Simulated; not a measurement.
# Swapping elements in the structure of Ru

Computed with DFT PBEsol, scalar-relativistic, plane waves, PAW. (420 eV cutoff, 18×18×10 k-mesh, Gaussian smearing of 0.10 eV, no spin polarisation)

The relaxed crystal:

```
CELL_PARAMETERS angstrom
2.68948 0.00000 0.00000
-1.34474 2.32916 0.00000
0.00000 0.00000 4.25194
ATOMIC_POSITIONS crystal
Ru 0.33333 0.66667 0.25000
Ru 0.66667 0.33333 0.75000
```

Each substitution replaces an element on all its sites; cell and atoms are then relaxed within the symmetry of the start. The crystals needn't be the stable forms of their compositions. Lengths are those of the primitive cell. Mesh and smearing follow each crystal's size and gap, and all runs are without spin polarisation.

Spin-orbit coupling is left out, which matters for the bands and energies of heavy elements.

Task: Give the relaxed structure after Ru→Si.

Result:
```
CELL_PARAMETERS angstrom
2.66354 0.00000 0.00000
-1.33177 2.30669 0.00000
0.00000 0.00000 4.55049
ATOMIC_POSITIONS crystal
Si 0.33333 0.66667 0.25000
Si 0.66667 0.33333 0.75000
```
Symmetry: P6_3/mmc, No. 194, hexagonal system. The conventional cell has a = 2.664 Å, b = 2.664 Å, c = 4.550 Å, α = 90.00°, β = 90.00°, γ = 120.00°. Si (site symmetry -6m2) has 12 Si at 2.66 to 2.75 Å as nearest neighbours.

Task: Give the relaxed structure after Ru→Sn.

Result:
```
CELL_PARAMETERS angstrom
3.32907 0.00000 0.00000
-1.66454 2.88306 0.00000
0.00000 0.00000 5.47160
ATOMIC_POSITIONS crystal
Sn 0.33333 0.66667 0.25000
Sn 0.66667 0.33333 0.75000
```
It takes space group P6_3/mmc (No. 194, hexagonal). The conventional cell has a = 3.329 Å, b = 3.329 Å, c = 5.472 Å, α = 90.00°, β = 90.00°, γ = 120.00°. Around Sn (site symmetry -6m2) lie 12 Sn at 3.33 to 3.34 Å.

Run times: 7 of the runs behind this (PBEsol cell relaxation; inputs of 2 atoms) took 14 to 30 s of wall time each (median 23 s), on one thread of Arm Neoverse V1 or Intel Xeon Platinum 8488C (Sapphire Rapids). Launch command: `dft run input.yaml --threads 1 --pin off --max-ram 2560MiB --backend cpu --events-out ev --progress --plain --runs-dir out`. The hosts were shared, and the program was a development build.
